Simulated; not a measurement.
Zr2Al:

```
Zr Al
1.0
    -3.42344    3.42344    2.68852
     3.42344   -3.42344    2.68852
     3.42344    3.42344   -2.68852
Zr Al
4 2
Direct
  0.65140 0.15140 0.80280
  0.15140 0.34860 0.50000
  0.34860 0.84860 0.19720
  0.84860 0.65140 0.50000
  0.25000 0.25000 0.00000
  0.75000 0.75000 0.00000
```

The cell comes from a database or a generator and needn't be the stable form of this composition.

| Item | Value |
| --- | --- |
| Program | unnamed code |
| Task | single point |
| Functional | PBE |
| Potentials or basis | built-in PAW |
| Cutoff | 420 eV (not typed: the program's choice for these potentials) |
| k mesh | 6 × 6 × 6 |
| Occupations | fermi-dirac, width 0.05 eV |
| Spin | no spin polarisation |

On this cell: pressure 0.1 GPa; largest force 0.015 eV/Å; band gap on the k mesh none (metal or under the smearing width).

The same run follows on a disturbed copy (atoms moved at random, drawn with an rms of 0.05 Å):

```
CELL_PARAMETERS angstrom
-3.42344 3.42344 2.68852
3.42344 -3.42344 2.68852
3.42344 3.42344 -2.68852
ATOMIC_POSITIONS crystal
Zr 0.64392 0.15001 0.79494
Zr 0.14887 0.33316 0.49819
Zr 0.35762 0.85189 0.21136
Zr 0.84144 0.64609 0.50020
Al 0.24449 0.24331 0.99601
Al 0.74874 0.75514 0.98660
```

Problem. What changes?

Solution. The energy (extrapolated to zero smearing) moves by +12.3 meV/atom; pressure 0.3 GPa; largest force 0.710 eV/Å; band gap on the k mesh none (metal or under the smearing width).

Forces in eV/Å, atoms in the order of the input:
```
Zr   0.213  0.295  0.040
Zr   0.122 -0.194  0.128
Zr  -0.281 -0.464 -0.073
Zr  -0.364 -0.185  0.230
Al   0.126  0.097  0.192
Al   0.185  0.451 -0.516
```

Stress tensor (GPa, compression positive):
```
 0.93  0.83 -0.02
 0.83 -0.26 -0.04
-0.02 -0.04  0.31
```

Of two timed runs behind this (PBE single point; inputs of 6 atoms), the shorter took 3.5 s of wall time and the longer 20 s, on 2 threads of Arm Neoverse V1. Launch command: `dft run input.yaml --threads 2 --pin off --max-ram 5120MiB --backend cpu --events-out ev --progress --plain --runs-dir out`. The hosts were shared with other jobs. The program was a development build.
